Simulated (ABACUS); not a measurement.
Runs of ABACUS 3.10.1 on AlP. Symmetry: F-43m, No. 216, cubic system. The conventional cell has a = 5.451 Å, b = 5.451 Å, c = 5.451 Å, α = 90.00°, β = 90.00°, γ = 90.00°. Around P (site symmetry -43m) lie 4 Al at 2.36 Å. Around Al (site symmetry -43m) lie 4 P at 2.36 Å. 

```tsv
level	potentials or basis	k mesh	cutoff (eV)	SCF threshold on the density	eigensolver	share of exact exchange	threshold of the auxiliary basis	range of the exchange potential (exx_ccp_rmesh_times)	mesh quality	gap on the mesh (eV)	pressure (GPa)
PBE0-type (share 0.1)	PseudoDojo NC SR 0.4.1 PBE standard, DZP LCAO (the cutoffs set its grid)	4 × 4 × 4	1361	1e-07	genelpa	0.1	0.001	2.5	coarse	2.11	-
PBEsol	PseudoDojo NC SR 0.4.1 PBEsol standard, plane waves	8 × 8 × 8	599	1e-08	dav	-	-	-	not flagged	1.43	0.9
PBE0-type (share 0.25)	PseudoDojo NC SR 0.4.1 PBE standard, DZP LCAO (the cutoffs set its grid)	4 × 4 × 4	1361	1e-07	genelpa	0.25	0.001	2.5	coarse	(a)	-
PBE	PseudoDojo NC SR 0.4.1 PBE standard, DZP LCAO (the cutoffs set its grid)	4 × 4 × 4	1361	1e-07	genelpa	-	-	-	coarse	1.55	4.2
PBE0-type (share 0.4)	PseudoDojo NC SR 0.4.1 PBE standard, DZP LCAO (the cutoffs set its grid)	4 × 4 × 4	1361	1e-07	genelpa	0.4	0.001	2.5	coarse	(b)	-
```

Alike in all rows: task single point; no spin polarisation; cell as given; smearing fermi-dirac 0.05 eV.

Question: Fill in the values left out.

Answer: (a) 2.96; (b) 3.84.

Caveats: some runs use coarse meshes; the atomic orbitals were generated for these runs and aren't a published set (some runs); the basis of atomic orbitals isn't converged, which shifts pressures, moduli and gaps (some runs); the hybrid runs on potentials with a model core (some runs); gaps of hybrids in this basis differ from plane-wave ones by up to 0.1 eV (some runs); the potentials were made for another functional, which shifts forces and pressure (some runs).

A k mesh can miss the band edges.

Wall time of the runs with 2 atoms in the input: PBEsol single point, 1.1 s on 4 MPI ranks of Intel Xeon 6975P-C (Granite Rapids); PBE single point, 1.4 s on 8 MPI ranks of AMD EPYC 9R45 (Zen 5); PBE0-type single point (3 runs), 46 to 61 s each on 8 threads of AMD EPYC 9R45 (Zen 5). Launch command of the longest: `OMP_NUM_THREADS=8 abacus > log`. The times give a sense of scale, and aren't a controlled comparison. The hosts were shared with other jobs, which can slow a run.
